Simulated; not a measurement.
Rough cost of magnetic runs on LuFeC2 (Amm2), 2 threads of AMD EPYC 7B13 (Zen 3), on a shared host.

```
Lu Fe C
1.0
     3.45355    0.00000    0.00000
     0.00000    2.24876    2.95638
     0.00000   -2.24876    2.95638
Lu Fe C
1 1 2
Direct
  0.00000 0.99225 0.99225
  0.50000 0.39129 0.39129
  0.50000 0.85728 0.54418
  0.50000 0.54418 0.85728
```

```csv
run,"functional, mesh",k points solved,bands,iterations,wall time (s),peak memory (GiB)
"PAW: volume scaled by 1.1, no spin polarisation","LDA, 7×7×7",64,30,9,4.4,0.49
"PAW: volume scaled by 0.8, no spin polarisation","LDA, 7×7×7",64,30,9,4.5,0.47
"PAW: volume scaled by 0.66, no spin polarisation","LDA, 7×7×7",64,30,8,4.2,0.46
PAW: volume scaled by 1.25,"LDA, 7×7×7",64,32,15,20,0.59
LAPW: free moments,"LDA, 7×7×7",64,45,15,160,1.1
"PAW: volume scaled by 0.8, start moments a quarter as large","LDA, 7×7×7",64,30,17,13,0.52
PAW: no spin polarisation,"LDA, 7×7×7",64,30,9,3.9,0.47
LAPW: volume scaled by 1.1,"LDA, 7×7×7",64,45,15,160,1.1
PAW: volume scaled by 0.74,"LDA, 7×7×7",64,32,15,13,0.53
```

Runs with the default search for lower states can spend part of their time in further cycles.
